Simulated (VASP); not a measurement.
# WS2 (Tungstenite) (P6_3/mmc) in VASP: relaxation of cell and atoms with PBE+D3(BJ)

Aim: the relaxation of cell and atoms of WS2 (Tungstenite) with PBE+D3(BJ).

All numbers are computed with VASP 6.6.1; they aren't measurements. Logs are shortened: lines on timing, memory, paths and dates and some standing lists are left out, and cuts for length are marked.

## 1. The crystal as given

Symmetry: P6_3/mmc, No. 194, hexagonal system. The conventional cell has a = 3.155 Å, b = 3.155 Å, c = 12.141 Å, α = 90.00°, β = 90.00°, γ = 120.00°. Around W (site symmetry -6m2) lie 6 S at 2.41 Å. Around S (site symmetry 3m) lie 3 W at 2.41 Å.

## 2. Relaxation of cell and atoms, PBE+D3(BJ)

Input file INCAR:

```
SYSTEM = WS2
ALGO = Normal ; EDIFF = 1E-7
EDIFFG = -0.005 ; ENCUT = 600
GGA = PE ; IBRION = 2
ISIF = 3 ; ISMEAR = 0
IVDW = 12 ; KPAR = 2
LASPH = .TRUE. ; LCHARG = .FALSE.
LREAL = .FALSE. ; LWAVE = .FALSE.
NELM = 80 ; NSW = 90
PREC = Accurate ; SIGMA = 0.03
```

Input file KPOINTS:

```
k-points
0
G
  12 12 3
  0 0 0
```

Input file POSCAR:

```
WS2                                     
1.0
    3.1550967586      0.0000000000      0.0000000000
   -1.5775483793      2.7323939444      0.0000000000
   -0.0000000000      0.0000000000     12.1413677971
  W               S             
     2     4
Direct
     0.3333333332999970    0.6666666667000030    0.2500000000000000
     0.6666666667000030    0.3333333332999970    0.7500000000000000
     0.3333333332999970    0.6666666667000030    0.6203170826951161
     0.6666666667000030    0.3333333332999970    0.1203170826951162
     0.3333333332999970    0.6666666667000030    0.8796829173048839
     0.6666666667000030    0.3333333332999970    0.3796829173048837
```

Potentials or basis: VASP PAW PBE potentials, release 64 (W_sv, S).

Run with:

```
$ cat potpaw_PBE.64/W_sv/POTCAR potpaw_PBE.64/S/POTCAR > POTCAR
$ mpirun -np 2 vasp_std > vasp.out
```

OUTCAR:

```text
SYSTEM = WS2
   EDIFF = 1E-7
   EDIFFG = -0.005
   ENCUT = 600
   GGA = PE
   IBRION = 2
   ISIF = 3
   ISMEAR = 0
   IVDW = 12
   LASPH = .TRUE.
   LREAL = .FALSE.
   NELM = 80
   NSW = 90
   PREC = Accurate
 IVDW          = 12

 ion  position               nearest neighbor table
   1  0.333  0.667  0.250-   4 2.41   6 2.41   4 2.41   6 2.41   4 2.41   6 2.41
   2  0.667  0.333  0.750-   3 2.41   5 2.41   3 2.41   5 2.41   3 2.41   5 2.41
   3  0.333  0.667  0.620-   2 2.41   2 2.41   2 2.41
   4  0.667  0.333  0.120-   1 2.41   1 2.41   1 2.41
   5  0.333  0.667  0.880-   2 2.41   2 2.41   2 2.41
   6  0.667  0.333  0.380-   1 2.41   1 2.41   1 2.41

  LATTYP: Found a hexagonal cell.
 ALAT       =     3.1550967586
 C/A-ratio  =     3.8481760548

  Lattice vectors:

 A1 = (   3.1550967586,   0.0000000000,   0.0000000000)
 A2 = (  -1.5775483793,   2.7323939444,   0.0000000000)
 A3 = (   0.0000000000,   0.0000000000,  12.1413677971)

Analysis of symmetry for initial positions (statically):
=====================================================================
 Subroutine PRICEL returns:
 Original cell was already a primitive cell.

 Routine SETGRP: Setting up the symmetry group for a
 hexagonal supercell.

 Subroutine GETGRP returns: Found 24 space group operations
 (whereof 12 operations were pure point group operations)
 out of a pool of 24 trial point group operations.

The static configuration has the point symmetry D_3d.
 The point group associated with its full space group is D_6h.

Analysis of symmetry for dynamics (positions and initial velocities):
=====================================================================
 Subroutine PRICEL returns:
 Original cell was already a primitive cell.

 Routine SETGRP: Setting up the symmetry group for a
 hexagonal supercell.

 Subroutine GETGRP returns: Found 24 space group operations
 (whereof 12 operations were pure point group operations)
 out of a pool of 24 trial point group operations.

The dynamic configuration has the point symmetry D_3d.
 The point group associated with its full space group is D_6h.

 Subroutine INISYM returns: Found 24 space group operations
 (whereof 12 operations are pure point group operations),
 and found     1 'primitive' translations

----------------------------------------------------------------------------------------

                                     Primitive cell

  volume of cell :     104.6703

  direct lattice vectors                    reciprocal lattice vectors
     3.155096759  0.000000000  0.000000000     0.316947491  0.182989719  0.000000000
    -1.577548379  2.732393944  0.000000000     0.000000000  0.365979438  0.000000000
     0.000000000  0.000000000 12.141367797     0.000000000  0.000000000  0.082363043
[... 81 lines left out ...]
   NGXF,Y,Z  is equivalent  to a cutoff of  29.51, 29.51, 26.84 a.u.
 SYSTEM =  WS2
   PREC   = accura    normal or accurate (medium, high low for compatibility)
   ISTART =      0    job   : 0-new  1-cont  2-samecut
   ICHARG =      2    charge: 1-file 2-atom 10-const
   ISPIN  =      1    spin polarized calculation?
   LNONCOLLINEAR =      F non collinear calculations
   LSORBIT =      F    spin-orbit coupling
   LASPH  =      T    aspherical Exc in radial PAW
   ENCUT  =  600.0 eV  44.10 Ry    6.64 a.u.   6.30  6.30 24.25*2*pi/ulx,y,z
   NELM   =     80;   NELMIN=  2; NELMDL= -5     # of ELM steps
   EDIFF  = 0.1E-06   stopping-criterion for ELM
   LREAL  =      F    real-space projection
   EDIFFG = -.5E-02   stopping-criterion for IOM
   NSW    =     90    number of steps for IOM
   IBRION =      2    ionic relax: 0-MD 1-quasi-New 2-CG
   NFREE  =      1    steps in history (QN), initial steepest desc. (CG)
   ISIF   =      3    stress and relaxation
   ISYM   =      2    0-nonsym 1-usesym 2-fastsym
   POTIM  = 0.5000    time-step for ionic-motion
   TEBEG  =    0.0;   TEEND  =   0.0 temperature during run
   PSTRESS=    0.0 pullay stress
   NELECT =      52.0000    total number of electrons
   NUPDOWN=      -1.0000    fix difference up-down
   EMIN   =  10.00;   EMAX   =-10.00  energy-range for DOS
   EFERMI =   0.00;   METHOD = LEGACY
   ISMEAR =     0;   SIGMA  =   0.03  broadening in eV -4-tet -1-fermi 0-gaus
   EFERMI_NEDOS =   21; number of points for ismear=-14 and -15
   IALGO  =     38    algorithm
   IMIX   =      4    mixing-type and parameters
     AMIX     =   0.40;   BMIX     =  1.00
     AMIX_MAG =   1.60;   BMIX_MAG =  1.00
  volume/ion in A,a.u.               =      17.45       117.73
  Fermi-wavevector in a.u.,A,eV,Ry     =   1.296586  2.450193 22.873242  1.681136
  Thomas-Fermi vector in A             =   2.428033
   LORBIT       =      0    0 simple, 1 ext, 2 COOP (PROOUT), +10 PAW based schemes
   GGA     = PE    functional components
   LHFCALC =     F    Hartree Fock is set to
   AEXX    =    0.0000 exact exchange contribution
   IVDW    =    12    specifies the selected vdW correction
   LEPSILON=     F    determine dielectric tensor
   LRPA    =     F    only Hartree local field effects (RPA)
 conjugate gradient relaxation of ions
 non-spin polarized calculation
 Gauss-broadening in eV      SIGMA  =   0.03
  energy-cutoff  :      600.00
  volume of cell :      104.67
 maximum number of plane-waves:      3505
 NGX is ok and might be reduce to    28
   NGX = 13   NGY = 13   NGZ = 49

--------------------------------------- Ionic step        1  -------------------------------------------

 number of electron      51.9999997 magnetization

 Free energy of the ion-electron system (eV)
  ---------------------------------------------------
  ext. energy  EPLUGINS =         0.00000000
  ---------------------------------------------------
  free energy    TOTEN  =       -47.19272818 eV

  energy without entropy =      -47.19272818  energy(sigma->0) =      -47.19272818

------------------------ aborting loop because EDIFF is reached ----------------------------------------

 Edisp (eV)   -2.60890

 E8    (eV) :    -1.0964
[... 211 lines left out ...]
--------------------------------------- Ionic step        6  -------------------------------------------

 number of electron      51.9999997 magnetization

 Free energy of the ion-electron system (eV)
  ---------------------------------------------------
  ext. energy  EPLUGINS =         0.00000000
  ---------------------------------------------------
  free energy    TOTEN  =       -47.19125000 eV

  energy without entropy =      -47.19125000  energy(sigma->0) =      -47.19125000

 E-fermi :   7.9222     XC(G=0): -11.0776

 val. band max:        7.7282666188   @ k =   0.0000   0.0000   0.0000
 cond. band min:       8.6354263003   @ k =   0.1667   0.1667   0.0000
 fundamental gap:      0.9071596815
 Fermi energy:         7.9222076800

 k-point     1 :       0.0000    0.0000    0.0000
  band No.  band energies     occupation
      1     -66.9205      2.00000
      2     -66.9205      2.00000
      3     -31.1779      2.00000
      4     -31.1778      2.00000
      5     -30.9999      2.00000
      6     -30.9999      2.00000
[... 805 lines left out ...]
     30       9.8830      0.00000
     31      10.7613      0.00000

 [... further k-points ...]

------------------------ aborting loop because EDIFF is reached ----------------------------------------

 Edisp (eV)   -2.61040

 E8    (eV) :    -1.0970
[... 29 lines left out ...]
  FREE ENERGIE OF THE ION-ELECTRON SYSTEM (eV)
  ---------------------------------------------------
  free  energy   TOTEN  =       -49.8016494189 eV

  energy  without entropy=      -49.8016494189  energy(sigma->0) =      -49.80164942

 reached required accuracy - stopping structural energy minimisation
```

OSZICAR:

```text
N       E                     dE             d eps       ncg     rms          rms(c)
DAV:   1     0.558861980789E+03    0.55886E+03   -0.31275E+04  2580   0.187E+03
[... 45 lines left out ...]
   5 F= -.49801646E+02 E0= -.49801646E+02  d E =-.151871E-04
       N       E                     dE             d eps       ncg     rms          rms(c)
DAV:   1    -0.471912752470E+02    0.26910E-03   -0.96427E-04  2503   0.226E-01    0.309E-02
DAV:   2    -0.471912549484E+02    0.20299E-04   -0.82936E-05  2750   0.486E-02    0.173E-02
DAV:   3    -0.471912509941E+02    0.39543E-05   -0.10895E-05  2860   0.207E-02    0.895E-03
DAV:   4    -0.471912499196E+02    0.10745E-05   -0.20466E-06  2831   0.807E-03    0.683E-03
DAV:   5    -0.471912499956E+02   -0.76052E-07   -0.67501E-07  2600   0.458E-03
   6 F= -.49801649E+02 E0= -.49801649E+02  d E =-.360389E-05
```

Wall time 4.7 min (2 MPI ranks of Intel Xeon Platinum 8559C (Emerald Rapids), shared host); peak memory 0.33 GiB.

What came out:

```
Free energy                            : -49.8016 eV
Relaxed volume                         : 17.44 Å³/atom
Relaxed cell                           : a = 3.154 Å, b = 3.154 Å, c = 12.142 Å, α = 90.00°, β = 90.00°, γ = 120.00°
Space group after relaxing (to 0.05 Å) : P6_3/mmc (No. 194)
Energy gained by relaxing              : 0.0 meV/atom
Ionic steps                            : 6
Pressure after relaxing                : 0.0 GPa
Band gap on the k mesh                 : 0.91 eV, indirect (least direct gap 1.83 eV)
Dispersion energy per atom             : -0.435 eV
```

Final structure:
```
W S
1.0
     3.15410    0.00000    0.00000
    -1.57705    2.73153    0.00000
     0.00000    0.00000   12.14229
W S
2 4
Direct
  0.33333 0.66667 0.25000
  0.66667 0.33333 0.75000
  0.33333 0.66667 0.62030
  0.66667 0.33333 0.12030
  0.33333 0.66667 0.87970
  0.66667 0.33333 0.37970
```

Levels at points of the mesh, in eV from the valence-band top:
```csv
k point,band 22,band 23,band 24,band 25,band 26,band 27,band 28,band 29,band 30,band 31
"(0.00, 0.00, 0.00)",-2.20,-2.20,-1.42,-1.28,0.00,2.26,2.27,2.28,2.28,2.28
"(0.50, 0.00, 0.00)",-2.80,-2.03,-1.78,-1.78,-1.56,2.29,2.34,2.55,2.88,3.07
```

Caveat: spin-orbit coupling is left out, which moves the levels of the heavy elements; an odd mesh through Γ misses points on the zone boundary, where band edges often lie.
